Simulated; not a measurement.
Crystal: TiSe.

```
Se Ti
1.0
     3.55900    0.00000    0.00000
    -1.77950    3.08218    0.00000
     0.00000    0.00000    6.22000
Se Ti
2 2
Direct
  0.66667 0.33333 0.75000
  0.33333 0.66667 0.25000
  0.00000 0.00000 0.50000
  0.00000 0.00000 0.00000
```

* Program: an electronic-structure code
* Task: relaxation of cell and atoms
* Functional: revPBE
* Dispersion: D3(BJ)
* Potentials or basis: built-in PAW
* Cutoff: 420 eV (not typed: the program's choice for these potentials)
* k mesh: 9 × 9 × 5
* Occupations: fermi-dirac, width 0.05 eV
* Spin: no spin polarisation

At the start: volume 17.06 Å³/atom.

**Question.** How do energy, volume and symmetry change on relaxing?

**Answer.** It ends after 9 steps and the volume is 16.04 Å³/atom (-6.0 %); space group P6_3/mmc (No. 194, to 0.05 Å).

Step by step:
| step | energy change (eV) | largest force (eV/Å) | volume (Å³) |
| --- | --- | --- | --- |
| 1 | 0.0000 | 0.0000 | 68.23 |
| 2 | -0.2725 | 0.0000 | 65.35 |
| 3 | -0.3172 | 0.0000 | 63.49 |
| 4 | -0.3298 | 0.0000 | 64.27 |
| 5 | -0.3300 | 0.0000 | 64.11 |
| 6 | -0.3300 | 0.0000 | 64.14 |
| 7 | -0.3295 | 0.0000 | 64.14 |
| 8 | -0.3295 | 0.0000 | 64.15 |
| 9 | -0.3295 | 0.0000 | 64.15 |

Final structure:
```yaml
crystal:
  lattice:
    - [3.31685, 0.00000, 0.00000]
    - [-1.65843, 2.87248, 0.00000]
    - [0.00000, 0.00000, 6.73285]
  atoms:
    - { symbol: Se, position: [0.66667, 0.33333, 0.75000] }
    - { symbol: Se, position: [0.33333, 0.66667, 0.25000] }
    - { symbol: Ti, position: [0.00000, 0.00000, 0.50000] }
    - { symbol: Ti, position: [0.00000, 0.00000, 0.00000] }
```

Caveat: the plane-wave basis is chosen anew once the cell has moved, so the energies of steps on either side of that aren't comparable; pairwise dispersion overbinds metals, which lowers pressure and volume; the PAW data sets come from PBE, with cores solved anew for the run's functional, which leaves a small shift of forces and pressure.

Cost: a run of the revPBE+D3(BJ) cell relaxation behind this (4 atoms in its input) took 33 s of wall time on one thread of Intel Xeon at 2.3 GHz, with a peak memory of 0.42 GiB. The command was `dft run input.yaml --threads 1 --pin off --max-ram 3584MiB --backend cpu --events-out ev --progress --plain --runs-dir out`. The host was shared, and the program was a development build.
